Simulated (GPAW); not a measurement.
A run of GPAW 26.7.0 is set up as follows.

The input run.py:

```python
from ase import Atoms
from ase.filters import FrechetCellFilter
from ase.io import write
from ase.optimize import BFGS
from gpaw import GPAW, PW, setup_paths

setup_paths.insert(0, '.')

atoms = Atoms(['Ti', 'Ti', 'Ti', 'Si'],
              cell=[[0.0, 3.144356, 3.144356],
                    [3.144356, 0.0, 3.144356],
                    [3.144356, 3.144356, 0.0]],
              scaled_positions=[[0.0, 0.0, 0.0],
                                [0.25, 0.25, 0.25],
                                [0.75, 0.75, 0.75],
                                [0.5, 0.5, 0.5]],
              pbc=True)

calc = GPAW(mode=PW(600),
            xc='PBEsol',
            kpts={'size': (7, 7, 7), 'gamma': True},
            occupations={'name': 'fermi-dirac', 'width': 0.05},
            nbands=38,
            convergence={'density': 1e-05, 'forces': 0.0001},
            maxiter=150,
            txt='gpaw.txt')
atoms.calc = calc
opt = BFGS(FrechetCellFilter(atoms), trajectory='relax.traj', logfile='-')
done = opt.run(fmax=0.02, steps=60)
calc.write('gs.gpw')
write('result.traj', atoms)
print('Converged:', done)
print('Cell:', atoms.cell.cellpar().round(4))
print('Volume:', round(atoms.get_volume(), 4))
print(atoms.get_scaled_positions().round(5))
```

Potentials or basis: PAW data sets generated in the run's folder for this functional, pw.

Command:

```console
$ gpaw-setup -f PBEsol Si Ti
$ OMP_NUM_THREADS=1 python run.py
```

Q: Predict the relaxed cell.

A: a = 4.389 Å, b = 4.389 Å, c = 4.389 Å, α = 60.00°, β = 60.00°, γ = 60.00°.

Q: Estimate the band gap on the k mesh.

A: None (metal or under the smearing width).

Final structure:
```
Ti Si
1.0
     0.00000    3.10322    3.10322
     3.10322    0.00000    3.10322
     3.10322    3.10322    0.00000
Ti Si
3 1
Direct
  0.00000 0.00000 0.00000
  0.25000 0.25000 0.25000
  0.75000 0.75000 0.75000
  0.50000 0.50000 0.50000
```

Caveat: the real-space grid changes only in steps as the cell moves.

Cost: the PBEsol cell relaxation behind this (4 atoms in its input) took 3.1 min (wall time) on one thread of Arm Neoverse N1. The host was shared with other jobs.
